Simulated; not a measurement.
ScAl3: ideal shear of a crystal plane

The calculation used DFT PBE, scalar-relativistic, plane waves, PAW. Cutoff 420 eV, Γ-centred 11×11×4 k-points, Gaussian smearing of 0.15 eV. No spin polarisation. Energies are free energies at this smearing, counted from the undisturbed cell; pressure is positive in compression.

The undisturbed cell (relaxed at this level; it needn't be the usual structure):

```
Sc Al
1.0
     0.00000   -4.10533    0.00000
     0.00000    0.00000   -4.10533
    12.31599    0.00000    0.00000
Sc Al
3 9
Direct
  0.00000 0.00000 0.91665
  0.00000 0.00000 0.24998
  0.00000 0.00000 0.58332
  0.00000 0.50000 0.08332
  0.00000 0.50000 0.41665
  0.00000 0.50000 0.74998
  0.50000 0.50000 0.91665
  0.50000 0.50000 0.24998
  0.50000 0.50000 0.58332
  0.50000 0.00000 0.08332
  0.50000 0.00000 0.41665
  0.50000 0.00000 0.74998
```

The cut lies on the cell's a–b face, a (1 0 0) plane (indices in the standard cell, whose axes needn't be the Cartesian ones shown) of area 16.85 Å², between layers 2.05 Å apart. Vector c is tilted by f times 1·a − 1·b (length 5.806 Å) with the atoms' Cartesian places fixed: one unrelaxed fault a cell. The traction is dγ/du, the slope of γ against the slip u in Å. Some rows repeat others by symmetry and weren't run.

```csv
f,γ (mJ/m²),traction (GPa)
0.0000,0,0.0
0.0833,374,14.4
0.1667,1188,16.3
0.2500,1709,3.8
0.3333,1519,-10.9
0.4167,871,-12.6
0.5000,536,0.0
0.5833,871,12.6
0.6667,1519,10.9
0.7500,1709,-3.8
0.8333,1188,-16.3
0.9167,374,-14.4
```

Q: Read off the first barrier and the stress needed to climb it, and compare with Frenkel's sinusoid.

A: The traction changes sign between f = 0.250 and 0.333, so by linear interpolation the first maximum lies at f = 0.272, a slip of 1.58 Å, with γ ≈ 1730 mJ/m², which stands in for the unstable fault energy γ_us, and the steepest sampled slope before it is 16.3 GPa. A sinusoid γ = γ_us sin²(πu/λ) with its maximum there has λ = 3.15 Å and a largest slope πγ_us/λ = 17.2 GPa (1 mJ/m² per Å = 0.01 GPa).

Q: Is there a metastable fault on this line?

A: The samples dip to a local minimum of 536 mJ/m² at f = 0.500. If it survives relaxation and slip across the line, it is a planar fault that lets a dislocation split into partials, more widely the lower its energy (an antiphase boundary, where the slip puts unlike atoms in each other's places).

The cut is rigid; relaxing the faces lowers these energies and usually the stresses.

In a metal these slopes depend on the k mesh and the smearing.

Cost: 7 runs of about 10 core-minutes in all, on Arm Neoverse V1 (shared hosts).